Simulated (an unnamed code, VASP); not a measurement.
# MoS3: VASP beside the unnamed code

```
CELL_PARAMETERS angstrom
4.68766 0.00000 0.00000
0.00000 4.68766 0.00000
0.00000 0.00000 4.68766
ATOMIC_POSITIONS crystal
Mo 0.00000 0.00000 0.00000
S 0.00000 0.00000 0.50000
S 0.00000 0.50000 0.00000
S 0.50000 0.00000 0.00000
```

Alike in both runs: functional PBE; k mesh 4 × 4 × 4; occupations gaussian, width 0.1 eV; no spin polarisation; Hubbard terms Mo d U = 4.38 eV.

The unnamed code relaxed the structure, and its values are those at the end. VASP's run is a single point on that final structure, the one shown.

|  | VASP | unnamed code |
| --- | --- | --- |
| version | VASP 6.6.1 | unnamed code |
| potentials or method | VASP PAW PBE potentials, release 64 (Mo_sv, S) | scalar-relativistic, plane waves, PAW |
| plane-wave cutoff (eV) | 520 | 420 |
| valence electrons in the cell | 32 | 32 |

```tsv
	VASP	unnamed code	unnamed code less VASP
gap on the k mesh at the Fermi level (eV)	none	none	-
pressure (GPa)	0.8	-0.2	-1.01
```

The programs project onto different local orbitals, so the same U acts differently. A gap of «none» marks a metal or a gap that the smearing closes. The unnamed code warned: «filled_band_counts_differ_across_k_points».

Caveats: U without spin polarisation on a metal has little footing.

Cost of the runs:

|  | VASP | unnamed code |
| --- | --- | --- |
| wall time | not given | 3.1 s |
| run on | 1 core | 1 thread |
| processor | Intel Xeon Platinum 8259CL (Skylake/Cascade Lake) | Intel Xeon Platinum 8559C (Emerald Rapids) |
| launch command | `mpirun -np 1 vasp_std > vasp.out` | `dft run input.yaml --threads 1 --pin off --max-ram 2560MiB --backend cpu --events-out ev --progress --plain --runs-dir out` |

Each time is that of a single run on a host shared with other jobs, which can slow it. The unnamed code's time covers its whole relaxation, of 3 steps. The unnamed code was a development build.
